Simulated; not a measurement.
Protactinium, body-centred tetragonal: convergence with the plane-wave cutoff

Computed with an electronic-structure code, LDA, scalar-relativistic PAW, on the cell held at the measured volume (a = 3.949 Å, c = 3.199 Å (c/a = 0.810); spin not included). Errors count from a run at 420 eV on a Γ-centred 21×21×18 mesh with Fermi-Dirac smearing of 0.1 eV, extrapolated to zero width. Fixed here: mesh 13×13×11, Fermi-Dirac width 0.1 eV. The pressure holds a Pulay correction and is unreliable far below the recommended cutoff. The SCF starts from atomic densities corrected by a trained network.

```csv
cutoff (eV),E(σ→0) error (meV/atom),P (GPa),SCF iterations
150,5659.7,-0.55,6
200,1845.7,-8.46,7
250,340.9,-8.87,6
300,31.1,-7.87,6
350,3.5,-7.72,6
420,0.5,-7.74,6
500,-0.9,-7.76,6
600,-1.0,-7.76,6
800,-1.0,-7.76,6
```

Within 5 meV/atom of the last row: from 350 eV on.

Timing: 10 timed runs behind this took 2.3 to 21 s of wall time each (median 5.4 s), on 2 threads of Intel Xeon Platinum 8259CL (Skylake/Cascade Lake). The hosts were shared with other jobs. The program was a development build.
